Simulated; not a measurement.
# LaHg: properties at the relaxed cell

One table from this session's results is given with a row withheld; the runs are named, their logs left out.

Program: an electronic-structure code. Level of theory: DFT PBE, scalar-relativistic, plane waves, PAW. These are calculated values, not measurements.

### The starting structure

Symmetry: Pm-3m, No. 221, cubic system. The conventional cell has a = 3.916 Å, b = 3.916 Å, c = 3.916 Å, α = 90.00°, β = 90.00°, γ = 90.00°. La (site symmetry m-3m) is surrounded by 8 Hg at 3.39 Å. Hg (site symmetry m-3m) is surrounded by 8 La at 3.39 Å.

Structure file:

```xyz
2
Lattice="3.9158 0.0000 0.0000 0.0000 3.9158 0.0000 0.0000 0.0000 3.9158" Properties=species:S:1:pos:R:3 pbc="T T T"
La    1.9579    1.9579    1.9579
Hg    0.0000    0.0000    0.0000
```

It is the result of an earlier relaxation at this level (volume 30.02 Å³/atom; gap on the mesh: none (metal)).

The first run:

Input file input.yaml:

```yaml
crystal:
  lattice:
    - [3.9158090046, 0.0, 0.0]
    - [0.0, 3.9158090046, 0.0]
    - [0.0, 0.0, 3.9158090046]
  atoms:
    - { symbol: La, position: [0.5, 0.5, 0.5] }
    - { symbol: Hg, position: [0.0, 0.0, 0.0] }
basis:
  ecutwfc: 420
kpoints:
  mp_grid: { grid: [12, 12, 12] }
  band_path:
    path:
      - [[0.0, 0.0, 0.0], [0.0, 0.5, 0.0], [0.5, 0.5, 0.0], [0.0, 0.0, 0.0], [0.5, 0.5, 0.5], [0.0, 0.5, 0.0]]
      - [[0.5, 0.5, 0.5], [0.5, 0.5, 0.0]]
    npoints: 14
hamiltonian:
  xc: pbe
scf:
  occupations: { method: gaussian, width: 0.1 }
  n_extra_bands: 6
output:
  forces: true
  stress: true
  eigenvalues: true
  populations: true
  dos: { projected: true, de: 0.02, nscf_kmesh: { grid: [18, 18, 18] } }
  bader: true
  write_density: true
  write_potential: true
  elf: true
  volumetric_format: npy
```

On the command line:

```sh
dft run input.yaml --threads 1 --pin off --max-ram 2560MiB --backend cpu --events-out ev --progress --plain --runs-dir out
```

Among the steps run: Static run: bands, density of states and charges; Relaxing with PBEsol; Relaxing with LDA; The cell under PBE+D3(BJ).

One of the session's tables, all rows but one given; the rest of the session is left out.

It belongs to the step «Relaxed cells side by side». 

```
functional  a (Å)  b (Å)  c (Å)  volume (Å³/atom)
       PBE  3.916  3.916  3.916             30.02
    PBEsol  3.836  3.836  3.836             28.23
       LDA  3.794  3.794  3.794             27.31
PBE+D3(BJ)      ?      ?      ?                 ?
```

Estimate the missing values for PBE+D3(BJ).

The run gave: a (Å): 3.856; b (Å): 3.856; c (Å): 3.856; volume (Å³/atom): 28.68. In the column «a (Å)» it lies between PBEsol (3.836) and PBE (3.916).

Caveats from the session: The projections leave out shells that the potentials don't hold, such as empty d states.

Wall time of the runs with 2 atoms in the input, where recorded: PBE+D3(BJ) cell relaxation, 22 s; PBE cell relaxation, 25 s; PBE single point, 26 s; PBEsol cell relaxation, 29 s; LDA cell relaxation, 29 s; PBE single point with spin-orbit coupling, 51 s. They ran on one thread of Intel Xeon Platinum 8259CL (Skylake/Cascade Lake) or Intel Xeon Platinum 8488C (Sapphire Rapids). This isn't a like-for-like benchmark. The hosts were shared, and the program was a development build.
